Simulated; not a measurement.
Input for the program (plane-wave DFT), InCl:

```yaml
crystal:
  lattice:
    - [2.1634359869, -6.1076366535, 0.0]
    - [2.1634359869, 6.1076366535, 0.0]
    - [0.0, 0.0, 4.43369647]
  atoms:
    - { symbol: In, position: [0.39030126, 0.60969874, 0.75] }
    - { symbol: In, position: [0.60969874, 0.39030126, 0.25] }
    - { symbol: Cl, position: [0.8404269, 0.1595731, 0.25] }
    - { symbol: Cl, position: [0.1595731, 0.8404269, 0.75] }
basis:
  ecutwfc: 270
kpoints:
  mp_grid: { kspacing: 1.4 }
hamiltonian:
  xc: pbe
scf:
  occupations: { method: gaussian, width: 0.1 }
output:
  forces: true
  stress: true
  eigenvalues: true
```

Command:

```bash
dft run input.yaml --threads 1 --pin off --max-ram 1331MiB --backend cpu --events-out ev --progress --plain --runs-dir out
```

Output, shortened (HF is the Harris–Foulkes energy, dr2 the density residual in eV):

```text
Warning: basis.ecutwfc = 270 eV is below the records' recommended 420 eV, and the density's cutoff is lower with it unless basis.ecutrho_ratio is high enough to keep the records' density cutoff: compare with a run at a higher cutoff
Pseudopotential: In, paw, valence charge 13, recommended cutoff 420 eV (normal)
Pseudopotential: Cl, paw, valence charge 7, recommended cutoff 420 eV (normal)
Crystal: 4 atoms, lattice volume = 117.169 Å³
Basis set: ecut = 270 eV, 1183 PW (Γ), exchange–correlation on 72×72×48 points (8 copies of the dense FFT grid, shifted against one another)
Bands: 24, of which v1, the nominal top of the filled ones, is band 20 counted from 1 (19 counted from 0)
Symmetry: 8 space group operations
Space group: Cmcm (ITA 63), of the structure as read, at distance tolerance 4.9e-5 Å
k-points: 6 of 8
Initial density: superposition of atomic densities, corrected by the library's trained network
SCF iter   1: HF=-13357.237850 eV  Δρ=7.08e-3  dr2=2.15e-2
SCF iter   2: HF=-13357.227990 eV  Δρ=2.69e-3  dr2=2.26e-3
SCF iter   3: HF=-13357.228467 eV  Δρ=7.15e-4  dr2=2.66e-4
SCF iter   4: HF=-13357.228616 eV  Δρ=7.69e-5  dr2=7.75e-6
SCF iter   5: HF=-13357.228654 eV  Δρ=2.46e-5  dr2=1.04e-6
SCF iter   6: F=-13357.228656 eV  HF=-13357.228656 eV  Δρ=6.33e-6  dr2=8.82e-8
SCF 1 converged in 6 iterations: F = -13357.228656 eV  dr2 = 8.82e-8
SCF converged after 6 iterations
Free energy (F): -13357.228656 eV
E sigma→0 (E₀):  -13357.228656 eV
Fermi energy:    6.120278 eV
--- Forces (eV/Å), atoms counted from 1 ---
  atom   1  In     0.00000000    -0.14455420     0.00000000
  atom   2  In    -0.00000000     0.14455420     0.00000000
  atom   3  Cl    -0.00000000     0.07239258     0.00000000
  atom   4  Cl     0.00000000    -0.07239258     0.00000000
--- Stress (GPa, compression-positive) ---
        1.949494      -0.000000       0.000000
       -0.000000       1.010177       0.000000
        0.000000       0.000000       1.030797
  P = ⅓ Tr σ = 1.3302 GPa (13.302 kbar)
```

These settings were drawn at random to show what each does; none of the numbers is a converged property of the crystal.

Time and hardware: of two timed runs behind this (PBE single point; inputs of 4 atoms), the shorter took 1.4 s of wall time and the longer 5.9 s, on one thread (processor not recorded). The program was a development build.
